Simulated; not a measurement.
**WC: relaxing cell and atoms and phonons**

The task, for WC: 2 runs in a chain (relaxing cell and atoms and phonons).

Method: DFT PBEsol, scalar-relativistic, plane waves, PAW.

**The experiment to reproduce.**

High-energy synchrotron X-ray diffraction in transmission, on WC grains in a cemented-carbide substrate with 6 wt.% Co, gives a (101) plane spacing of 1.88126 Å at room temperature [1]. This is about 0.1% below the tabulated spacing, a difference that the source ascribes to the limited accuracy of the detector calibration [1]. Zero-point motion and thermal expansion make the room-temperature spacing larger than that of a static lattice, by roughly one or two tenths of a percent.

Followed on heating, the same reflection gives a linear expansion coefficient rising from about 4 × 10⁻⁶ /K at room temperature to about 6 × 10⁻⁶ /K at 1100 °C [1]. The (101) spacing depends on both a and c, so these coefficients belong to neither axis alone.

Inelastic neutron scattering from powder at room temperature shows two acoustic peaks in the phonon density of states, near 25 meV, mostly from transverse branches, and at about 30 meV, from the longitudinal branch [2]. They are features of the whole spectrum, not zone-centre frequencies.

Sound velocity measurements on polycrystalline WC give 4400 m/s for transverse and 7180 m/s for longitudinal waves [3]. Weighing and measuring the sample gives a density of 15.43 g/cm³ [3], a percent or two below that of the ideal crystal.

Sources

[1] "Stress-controlled decomposition routes in cubic AlCrN films assessed by in-situ high-temperature high-energy grazing incidence transmission X-ray diffraction" (2019, doi:10.1038/s41598-019-54307-7)
[2] "Direct Observation of Chiral Phonons by Inelastic X-ray Scattering" (2021, arXiv:2108.06631)
[3] "Synergistic effect of workfunction and acoustic impedance mismatch for improved thermoelectric performance in GeTe/WC composite" (2021, arXiv:2107.03803)

The values used for the comparison:

“Reflectance spectral studies of spark plasma sintered tungsten carbide pellet”, 2024, arxiv:2411.15754 reports, for a ceramic of WC: lattice constant a 2.906 Å; lattice constant c 2.837 Å.

The runs below are set against these values where they give the same quantity.

**1. Starting point**

It takes space group P-6m2 (No. 187, hexagonal). Conventional cell: a = 2.906 Å, b = 2.906 Å, c = 2.837 Å, α = 90.00°, β = 90.00°, γ = 120.00°. W (site symmetry -6m2) has 6 C at 2.20 Å as nearest neighbours. C (site symmetry -6m2) is surrounded by 6 W at 2.20 Å.

Coordinates:

```xyz
2
Lattice="2.9060 0.0000 0.0000 -1.4530 2.5167 0.0000 0.0000 0.0000 2.8370" Properties=species:S:1:pos:R:3 pbc="T T T"
W     0.0000    0.0000    0.0000
C     0.0000    1.6778    1.4185
```

**2. Relaxing cell and atoms: WC, no spin**

The input, input.yaml:

```yaml
crystal:
  lattice:
    - [2.906, 0.0, 0.0]
    - [-1.453, 2.51666982, 0.0]
    - [0.0, 0.0, 2.837]
  atoms:
    - { symbol: W, position: [0.0, 0.0, 0.0] }
    - { symbol: C, position: [0.3333333333, 0.6666666667, 0.5] }
scf:
  occupations: { method: gaussian, width: 0.1 }
output:
  forces: true
  stress: true
  eigenvalues: true
  write_density: true
  write_potential: true
  elf: true
  volumetric_format: npy
hamiltonian:
  xc: pbesol
relax:
  f_tol: 0.003
  max_steps: 60
  cell: { stress_tol: 0.02 }
kpoints:
  mp_grid: { grid: [15, 15, 15] }
```

Run with:

```
$ dft run input.yaml --threads 16 --pin off --max-ram 49152MiB --backend cpu --events-out ev --progress --plain --runs-dir out
```

Output:

```text
Warning: RAYON_NUM_THREADS=16 ignored (pool sized by the plan → 16); use --threads N
Engine: dft, aarch64-unknown-linux-gnu
Pseudopotentials: kind: paw
Pseudopotential: W, paw, valence charge 14, recommended cutoff 420 eV (normal), W.paw
Pseudopotential: C, paw, valence charge 4, recommended cutoff 420 eV (normal), C.paw
Functional definition: PBEsol
  exchange = pbesol_x
  correlation = pbesol_c
Crystal: 2 atoms, lattice volume = 20.748 Å³
Basis set: ecut = 420 eV, 405 PW (Γ), exchange–correlation on 40×40×40 points (8 copies of the dense FFT grid, shifted against one another)
Bands: 13, of which v1, the nominal top of the filled ones, is band 9 counted from 1 (8 counted from 0)
Symmetry: 12 space group operations
Space group: P-6m2 (ITA 187), of the structure as read, at distance tolerance 2.7e-5 Å
k-points: 216 of 3375 (time reversal used)
Non-local potential: W, projectors of the file, l = 0: 3, l = 1: 2, l = 2: 2, l = 3: 1
Non-local potential: C, projectors of the file, l = 0: 2, l = 1: 2, l = 2: 1
PAW form: soft (Blöchl's): semilocal exchange-correlation on the pseudo side does not see the compensation charge
PAW frozen core: W, regenerated for the run's functional, and the local potential with it (the file was generated under x = pbe(κ = 0.804, μ = 0.2195149727645171), c = pbe(β = 0.06672455060314922))
PAW frozen core: C, regenerated for the run's functional, and the local potential with it (the file was generated under x = pbe(κ = 0.804, μ = 0.2195149727645171), c = pbe(β = 0.06672455060314922))
PAW one-centre angular grid: W, 590 points (default); XC on 64 Gauss nodes
PAW one-centre angular grid: C, 110 points (default); XC on 64 Gauss nodes
Initial density: superposition of atomic densities (neutral atoms: chi_scale 0, normalization atom), corrected by the library's trained network
Initial wavefunctions: pseudopotential atomic-orbital guess
Functional: x = pbesol(κ = 0.804, μ = 0.12345679012345678), c = pbesol(β = 0.046)
SCF iter   1: F=—  HF=-10503.732504 eV  |F-HF|=—  |Δ(HF+E_count)|=         —  Δρ=1.21e-2  dr2=2.58e-2  ethr=1.77e-3  ⟨swp⟩=5.2  Hψ=13674  notcnv=0
preconditioner: auto → none  [metal: Δε(μ)=0.003 eV  Ē_g=10.075 eV  σ=0.100 eV  W_gap=0.02  n_scr=8 (ndim 8)  ℏωp=25.8 eV  f_vac=0.000  D(μ)=0.31/eV (n_scr^D=0)  sad-step TF]
SCF iter   2: F=—  HF=-10503.730959 eV  |F-HF|=—  |Δ(HF+E_count)|=   1.55e-3  Δρ=7.71e-3  dr2=1.21e-2  ethr=1.43e-4  ⟨swp⟩=1.0  Hψ=4536  notcnv=0
SCF iter   3: F=—  HF=-10503.728829 eV  |F-HF|=—  |Δ(HF+E_count)|=   2.13e-3  Δρ=8.57e-4  dr2=8.95e-5  ethr=6.73e-5  ⟨swp⟩=2.1  Hψ=3692  notcnv=0
SCF iter   4: F=—  HF=-10503.728786 eV  |F-HF|=—  |Δ(HF+E_count)|=   4.39e-5  Δρ=2.35e-4  dr2=4.44e-6  ethr=4.97e-7  ⟨swp⟩=2.1  Hψ=4430  notcnv=0
SCF iter   5: F=—  HF=-10503.728787 eV  |F-HF|=—  |Δ(HF+E_count)|=   9.42e-7  Δρ=4.42e-5  dr2=2.05e-7  ethr=2.47e-8  ⟨swp⟩=1.5  Hψ=3382  notcnv=0
SCF iter   6: F=-10503.728787 eV  HF=-10503.728787 eV  |F-HF|=6.01e-9  |Δ(HF+E_count)|=   8.34e-9  Δρ=7.45e-6  dr2=9.56e-9  ethr=5.56e-10  ⟨swp⟩=9.4  Hψ=18667  notcnv=0
SCF 1 converged in 6 iterations: F = -10503.728787 eV  dr2 = 9.56e-9
relax step   1: F+E_penalty+E_count = -10503.72878653 eV  Δ(F+E_penalty+E_count) = +0.000e0 eV  max|allowed force component| = 4.163e-17 eV/Å  Δτ_max = 0.0000 Å  P = -3.518 GPa  Ω = 20.748 Å³  (6 SCF iters, dr2 threshold 1.00e-7 eV, accepted)
Crystal: 2 atoms, lattice volume = 20.479 Å³
Initial density: handed on by an earlier stage of this run
Initial wavefunctions: those handed on with the density
iter 1 solved again at ethr=1.14e-5 eV; its pass at ethr=3.10e-3 eV (dr2=2.06e-3 eV) is discarded
SCF iter   1: F=—  HF=-10503.731293 eV  |F-HF|=—  |Δ(HF+E_count)|=         —  Δρ=2.87e-3  dr2=1.98e-3  ethr=1.14e-5  ⟨swp⟩=2.4  Hψ=16205  notcnv=0
preconditioner: auto → none  [metal: Δε(μ)=0.024 eV  Ē_g=10.236 eV  σ=0.100 eV  W_gap=0.13  n_scr=8 (ndim 8)  ℏωp=25.9 eV  f_vac=0.000  D(μ)=0.30/eV (n_scr^D=0)]
SCF iter   2: F=—  HF=-10503.730866 eV  |F-HF|=—  |Δ(HF+E_count)|=   4.27e-4  Δρ=1.11e-3  dr2=3.15e-4  ethr=1.10e-5  ⟨swp⟩=1.8  Hψ=3441  notcnv=0
SCF iter   3: F=—  HF=-10503.730792 eV  |F-HF|=—  |Δ(HF+E_count)|=   7.37e-5  Δρ=1.24e-4  dr2=2.24e-6  ethr=1.75e-6  ⟨swp⟩=2.0  Hψ=3425  notcnv=0
SCF iter   4: F=—  HF=-10503.730785 eV  |F-HF|=—  |Δ(HF+E_count)|=   6.51e-6  Δρ=2.47e-5  dr2=5.21e-8  ethr=1.25e-8  ⟨swp⟩=2.2  Hψ=3927  notcnv=0
iter 5 did not close the SCF: its close was put off for the readings that it lacked (scf_convergence_deferred on its scf_iter line)
SCF iter   5: F=-10503.730785 eV  HF=-10503.730785 eV  |F-HF|=2.55e-11  |Δ(HF+E_count)|=   1.10e-8  Δρ=2.36e-6  dr2=3.61e-10  ethr=2.89e-10  ⟨swp⟩=2.4  Hψ=4260  notcnv=0
SCF iter   6: F=-10503.730785 eV  HF=-10503.730785 eV  |F-HF|=1.82e-12  |Δ(HF+E_count)|=  1.36e-10  Δρ=2.79e-7  dr2=5.92e-12  ethr=2.01e-12  ⟨swp⟩=5.0  Hψ=14053  notcnv=0
SCF 2 converged in 6 iterations: F = -10503.730785 eV  dr2 = 5.92e-12
relax step   2: F+E_penalty+E_count = -10503.73078532 eV  Δ(F+E_penalty+E_count) = -1.999e-3 eV  max|allowed force component| = 6.476e-17 eV/Å  Δτ_max = 0.0000 Å  P = +1.854 GPa  Ω = 20.479 Å³  energy of the carried Pulay correction = +5.014e-4 eV  (6 SCF iters, dr2 threshold 2.00e-7 eV, accepted)
Crystal: 2 atoms, lattice volume = 20.575 Å³
iter 1 solved again at ethr=1.25e-6 eV; its pass at ethr=3.10e-3 eV (dr2=2.24e-4 eV) is discarded
SCF iter   1: F=—  HF=-10503.731179 eV  |F-HF|=—  |Δ(HF+E_count)|=         —  Δρ=9.60e-4  dr2=2.18e-4  ethr=1.25e-6  ⟨swp⟩=2.1  Hψ=15361  notcnv=0
preconditioner: auto → none  [metal: Δε(μ)=0.015 eV  Ē_g=10.183 eV  σ=0.100 eV  W_gap=0.09  n_scr=8 (ndim 8)  ℏωp=25.9 eV  f_vac=0.000  D(μ)=0.30/eV (n_scr^D=0)]
SCF iter   2: F=—  HF=-10503.731132 eV  |F-HF|=—  |Δ(HF+E_count)|=   4.65e-5  Δρ=3.69e-4  dr2=3.45e-5  ethr=1.21e-6  ⟨swp⟩=1.6  Hψ=3254  notcnv=0
SCF iter   3: F=—  HF=-10503.731118 eV  |F-HF|=—  |Δ(HF+E_count)|=   1.39e-5  Δρ=4.22e-5  dr2=2.68e-7  ethr=1.91e-7  ⟨swp⟩=2.0  Hψ=3377  notcnv=0
iter 4 did not close the SCF: its close was put off for the readings that it lacked (scf_convergence_deferred on its scf_iter line)
SCF iter   4: F=-10503.731118 eV  HF=-10503.731118 eV  |F-HF|=4.55e-11  |Δ(HF+E_count)|=   3.42e-8  Δρ=7.89e-6  dr2=4.93e-9  ethr=1.49e-9  ⟨swp⟩=2.2  Hψ=3828  notcnv=0
iter 5 did not close the SCF: its close was put off for the readings that it lacked (scf_convergence_deferred on its scf_iter line)
SCF iter   5: F=-10503.731118 eV  HF=-10503.731118 eV  |F-HF|=7.28e-12  |Δ(HF+E_count)|=   1.16e-9  Δρ=8.19e-7  dr2=3.97e-11  ethr=2.74e-11  ⟨swp⟩=2.4  Hψ=4363  notcnv=0
SCF iter   6: F=-10503.731118 eV  HF=-10503.731118 eV  |F-HF|=0.00e0  |Δ(HF+E_count)|=  9.09e-12  Δρ=1.04e-7  dr2=6.19e-13  ethr=1.00e-12  ⟨swp⟩=5.0  Hψ=12662  notcnv=0
SCF 3 converged in 6 iterations: F = -10503.731118 eV  dr2 = 6.19e-13
relax step   3: F+E_penalty+E_count = -10503.73111834 eV  Δ(F+E_penalty+E_count) = -3.330e-4 eV  max|allowed force component| = 1.804e-16 eV/Å  Δτ_max = 0.0000 Å  P = -0.054 GPa  Ω = 20.575 Å³  energy of the carried Pulay correction = +3.219e-4 eV  (6 SCF iters, dr2 threshold 2.00e-7 eV, accepted)
[... 13 lines left out ...]
relax step   4: F+E_penalty+E_count = -10503.73111386 eV  Δ(F+E_penalty+E_count) = +4.482e-6 eV  max|allowed force component| = 6.476e-17 eV/Å  Δτ_max = 0.0000 Å  P = -0.060 GPa  Ω = 20.572 Å³  energy of the carried Pulay correction = +3.283e-4 eV  (6 SCF iters, dr2 threshold 1.89e-7 eV, rejected (line search))
[... 11 lines left out ...]
relax step   5: F+E_penalty+E_count = -10503.73114149 eV  Δ(F+E_penalty+E_count) = -2.315e-5 eV  max|allowed force component| = 3.238e-16 eV/Å  Δτ_max = 0.0000 Å  P = +0.000 GPa  Ω = 20.571 Å³  energy of the carried Pulay correction = +3.300e-4 eV  (6 SCF iters, accepted)
Initial wavefunctions: pseudopotential atomic-orbital guess (no wavefunctions were taken with the density)
iter 1 solved again at ethr=7.53e-8 eV; its pass at ethr=3.10e-3 eV (dr2=1.35e-5 eV) is discarded
SCF iter   1: F=—  HF=-10503.730823 eV  |F-HF|=—  |Δ(HF+E_count)|=         —  Δρ=3.96e-5  dr2=5.85e-8  ethr=7.53e-8  ⟨swp⟩=3.1  Hψ=21710  notcnv=0
preconditioner: auto → none  [metal: Δε(μ)=0.019 eV  Ē_g=10.186 eV  σ=0.100 eV  W_gap=0.11  n_scr=8 (ndim 8)  ℏωp=25.9 eV  f_vac=0.000  D(μ)=0.30/eV (n_scr^D=0)]
SCF iter   2: F=—  HF=-10503.730817 eV  |F-HF|=—  |Δ(HF+E_count)|=   6.11e-6  Δρ=1.91e-5  dr2=1.01e-8  ethr=3.25e-10  ⟨swp⟩=2.5  Hψ=4637  notcnv=0
SCF iter   3: F=—  HF=-10503.730817 eV  |F-HF|=—  |Δ(HF+E_count)|=   8.62e-9  Δρ=2.07e-6  dr2=1.09e-10  ethr=5.60e-11  ⟨swp⟩=2.4  Hψ=4732  notcnv=0
iter 4 did not close the SCF: its close was put off for the readings that it lacked (scf_convergence_deferred on its scf_iter line)
SCF iter   4: F=-10503.730817 eV  HF=-10503.730817 eV  |F-HF|=1.82e-12  |Δ(HF+E_count)|=  1.38e-10  Δρ=1.25e-7  dr2=1.66e-12  ethr=1.00e-12  ⟨swp⟩=2.0  Hψ=3842  notcnv=0
iter 5 did not close the SCF: its close was put off for the readings that it lacked (scf_convergence_deferred on its scf_iter line)
SCF iter   5: F=-10503.730817 eV  HF=-10503.730817 eV  |F-HF|=3.64e-12  |Δ(HF+E_count)|=  5.46e-12  Δρ=2.69e-8  dr2=5.25e-14  ethr=1.00e-12  ⟨swp⟩=1.0  Hψ=2808  notcnv=0
iter 6 did not close the SCF: its close was put off for the readings that it lacked (scf_convergence_deferred on its scf_iter line)
SCF iter   6: F=-10503.730817 eV  HF=-10503.730817 eV  |F-HF|=1.82e-12  |Δ(HF+E_count)|=  3.64e-12  Δρ=4.47e-9  dr2=2.46e-15  ethr=1.00e-12  ⟨swp⟩=1.0  Hψ=2808  notcnv=0
iter 7 did not close the SCF: its close was put off for the readings that it lacked (scf_convergence_deferred on its scf_iter line)
SCF iter   7: F=-10503.730817 eV  HF=-10503.730817 eV  |F-HF|=5.46e-12  |Δ(HF+E_count)|=  3.64e-12  Δρ=9.58e-10  dr2=1.82e-16  ethr=1.00e-12  ⟨swp⟩=1.0  Hψ=2808  notcnv=0
SCF iter   8: F=-10503.730817 eV  HF=-10503.730817 eV  |F-HF|=3.64e-12  |Δ(HF+E_count)|=  9.09e-12  Δρ=2.40e-10  dr2=8.40e-18  ethr=1.00e-12  ⟨swp⟩=2.3  Hψ=7553  notcnv=0
SCF 6 converged in 8 iterations: F = -10503.730817 eV  dr2 = 8.40e-18
relax step   6: F+E_penalty+E_count = -10503.73081701 eV  Δ(F+E_penalty+E_count) = +3.245e-4 eV  max|allowed force component| = 3.516e-16 eV/Å  Δτ_max = 0.0000 Å  P = -0.016 GPa  Ω = 20.571 Å³  stress off target by 1.68e-2 GPa  SCF on the basis re-selected at this cell (its energy is not comparable with the rows above)  (8 SCF iters)
basis re-selected at this cell: Δ(F+E_penalty+E_count) = +3.245e-4 eV, ΔP = -0.016 GPa vs the last step (what re-selecting the basis moved, of the pressure what is left beyond the Pulay correction that the steps carried, after the strain that the cell walked since its last selection, with what the two solves' SCF thresholds leave and, on support functions, any second-order correction that the steps lacked; it is no measure of the basis error at this ecutwfc). This SCF's stress stands 1.68e-2 GPa from its target on what of the cell is left free (relax.cell.stress_tol is 2.00e-2 GPa) and its largest allowed force component is 3.52e-16 eV/Å (relax.f_tol is 3.00e-3 eV/Å): within both
SCF converged after 8 iterations
Free energy (F): -10503.730817 eV
Harris-Foulkes:  -10503.730817 eV  (|F-HF|=3.64e-12)
Internal energy: -10503.729311 eV  (E = F + TS)
E sigma→0 (E₀):  -10503.730064 eV
Entropy (-TS):   -0.001506 eV (-0.753 meV/atom)
Fermi energy:    20.615056 eV
--- Per-component energies (eV) ---
  E_band       = -57.092660
  E_kinetic    = 542.309589
  E_local      = -660.798974  (includes V_loc(G=0)·N_el)
  E_nonlocal   = 28.165401
  E_hartree    = 233.423858
  E_xc         = -314.676315
  E_vxc        = -300.237451  (∫ρ·V_xc dr)
  E_paw        = -8530.888769  (= ΣΔE_a)
  E_vpaw       = -133.378877  (= ΣTr[D̂ρ^β])
  E_aug_tail   = -0.000064  (compensation charges beyond the density's cutoff)
  E_ewald      = -1801.506929
  E_core_change = 0.242893  (= ΣΔE_core)
  E_smearing   = -0.001506  (= −TS)
  E_closure    = 0.000000  (closes the sum)
  Σ components = -10503.730817   (vs F -10503.730817, Δ=0.00e0)
--- Forces (eV/Å), atoms counted from 1 ---
  atom   1  W     -0.00000000     0.00000000    -0.00000000
  atom   2  C      0.00000000     0.00000000     0.00000000
  max |Σ_I F_I| component: 9.99e-16 eV/Å
--- Stress (GPa, compression-positive) ---
       -0.016780      -0.000000       0.000000
       -0.000000      -0.016780      -0.000000
        0.000000      -0.000000      -0.015644
  P = ⅓ Tr σ = -0.0164 GPa (-0.164 kbar)
--- Band table (eV; the first three rows and the last of 216) ---
  k-point 0: bands = ["-53.2141", "-17.2296", "-17.1244", "-17.1244", "6.1556", "16.2657", "17.2655", "17.2655", "20.7672", "23.9102", "23.9102", "26.3377", "26.3377"]
  k-point 1: bands = ["-53.2123", "-17.2650", "-17.1213", "-17.1213", "6.2668", "16.2181", "17.3158", "17.3158", "20.7453", "23.5113", "23.5113", "26.5821", "26.5821"]
  k-point 2: bands = ["-53.2070", "-17.3642", "-17.1127", "-17.1127", "6.5911", "16.0116", "17.4623", "17.4623", "20.7941", "22.6972", "22.6972", "26.8987", "26.8987"]
  k-point 215: bands = ["-53.1037", "-17.7963", "-17.6403", "-17.5855", "9.7055", "13.3541", "15.2227", "18.9918", "19.9822", "25.0638", "27.1509", "28.3426", "29.9058"]
--- Relaxed structure (5 steps of the walk, 4 accepted, 1 SCFs on fresh bases) ---
  F+E_penalty+E_count = -10503.73081701 eV   max|allowed force component| = 3.516e-16 eV/Å   (the final SCF, on the basis selected at the relaxed cell)
  cell:  # Å, volume = 20.5709 Å³
    - [2.8987463377952274, 8.6902262067255e-33, 3.267737695455641e-19]
    - [-1.4493731688976137, 2.5103879676577745, -1.6338688477278314e-19]
    - [3.1901486057348328e-19, -1.2261866011451527e-33, 2.826840847012444]
  atoms:
    - { symbol: W, position: [3.0814879110195774e-33, -3.7007434155248937e-17, 8.556482907078173e-35] }
    - { symbol: C, position: [0.3333333333333333, 0.6666666666666666, 0.5] }
```

Run time: 3.2 s. Hardware: 16 threads of Arm Neoverse V2, shared host; peak memory 0.49 GiB.

Relaxation path:

```csv
step,E - E(step 1) (eV/cell),largest force component (eV/Å),pressure (GPa),volume (Å³)
1,0.0000,0.0000,-3.52,20.75
2,-0.0020,0.0000,1.85,20.48
3,-0.0023,0.0000,-0.05,20.58
4,-0.0023,0.0000,-0.06,20.57
5,-0.0024,0.0000,0.00,20.57
6,-0.0020,0.0000,-0.02,20.57
```

Step 1 is the start. Step 6 repeats the geometry before it on a plane-wave basis chosen anew for that cell, so its energy need not be comparable with the rows above. Step 4 was tried and not accepted.

|  | before | after | change |
| --- | --- | --- | --- |
| a (Å) | 2.906 | 2.899 | -0.2 % |
| b (Å) | 2.906 | 2.899 | -0.2 % |
| c (Å) | 2.837 | 2.827 | -0.4 % |
| volume (Å³/atom) | 10.37 | 10.29 | -0.9 % |
| shortest distance (Å) | 2.197 | 2.191 | -0.3 % |
| space group (0.01 Å) | P-6m2 | P-6m2 | same |

The run keeps the 12 symmetry operations of the start, so it could not have lowered the symmetry.

Density in a lattice plane of the grid's cell (edges 2.90 and 2.83 Å, at 0.667 of the third edge), which holds C.

Values in e/Å³, 12 rows by 12 columns:
```
0.70 0.48 0.39 0.37 0.37 0.37 0.39 0.48 0.69 1.03 1.19 1.03
0.55 0.49 0.50 0.54 0.56 0.54 0.50 0.49 0.54 0.67 0.74 0.67
0.46 0.55 0.71 0.87 0.95 0.87 0.71 0.55 0.46 0.43 0.43 0.43
0.44 0.68 1.02 1.34 1.48 1.34 1.02 0.68 0.44 0.33 0.30 0.33
0.46 0.80 1.29 1.65 1.73 1.65 1.29 0.80 0.46 0.31 0.26 0.31
0.47 0.85 1.38 1.70 1.70 1.70 1.39 0.85 0.47 0.31 0.26 0.31
0.46 0.80 1.29 1.65 1.73 1.65 1.29 0.80 0.46 0.31 0.26 0.31
0.44 0.68 1.02 1.34 1.48 1.34 1.02 0.68 0.44 0.33 0.30 0.33
0.46 0.55 0.71 0.87 0.95 0.87 0.71 0.55 0.46 0.43 0.43 0.43
0.55 0.49 0.50 0.54 0.56 0.54 0.50 0.49 0.54 0.67 0.74 0.67
0.70 0.48 0.39 0.37 0.37 0.37 0.39 0.48 0.69 1.03 1.19 1.03
0.79 0.48 0.36 0.32 0.31 0.32 0.36 0.48 0.78 1.23 1.44 1.24
```
Columns run along the first of these edges and rows up along the second, over one cell in 12 and 12 even steps from the bottom left corner. Atoms in the plane (fractional): C at (0.33, 0.50).

ELF in the same plane.

Ten even steps from ' ' (0.02) to '@' (0.76):
```
--::::::::::----------::::::::::--==++++++++++==
::::::::--======++======--::::::::--==========--
::::--==++++****##******++==--::::::----------::
::--==**##%%%%%%@@%%%%%%##**==--::::::::::::::::
--==**##%%@@@@@@@@@@@@@@%%##**==--::..........::
==**%%@@@@@@@@@@%%@@@@@@@@@@%%**==--::......::--
++##@@@@@@@@%%##**##%%@@@@@@@@##++==::......::==
##%%@@@@@@##++==::==++##@@@@@@%%##++--::::::--++
##@@@@@@%%**--..  ..--**%%@@@@@@##++==::::::==++
%%@@@@@@%%++::      ::++##@@@@@@%%**==--::--==**
##@@@@@@%%**--..  ..--**%%@@@@@@##++==::::::==++
##%%@@@@@@##++==::==++##@@@@@@%%##++--::::::--++
++##@@@@@@@@%%##**##%%@@@@@@@@##++==::......::==
==**%%@@@@@@@@@@%%@@@@@@@@@@%%**==--::......::--
--==**##%%@@@@@@@@@@@@@@%%##**==--::..........::
::--==**##%%%%%%@@%%%%%%##**==--::::::::::::::::
::::--==++++****##******++==--::::::----------::
::::::::--======++======--::::::::--==========--
--::::::::::----------::::::::::--==++++++++++==
--::::::::::::::::::::::::::::::--==++******++==
```
Columns run along the first of these edges and rows up along the second, over one cell in 24 and 20 even steps from the bottom left corner. Atoms in the plane (fractional): C at (0.33, 0.50).

Both are smooth fields of the valence electrons: close to the nuclei they are not physical.

Outside the cores ELF peaks at 0.81 beside C, off the lines to its neighbours, 0.7 Å from C; 0.66 between the atoms, 1.7 Å from W.

[end of part 1 of 2]
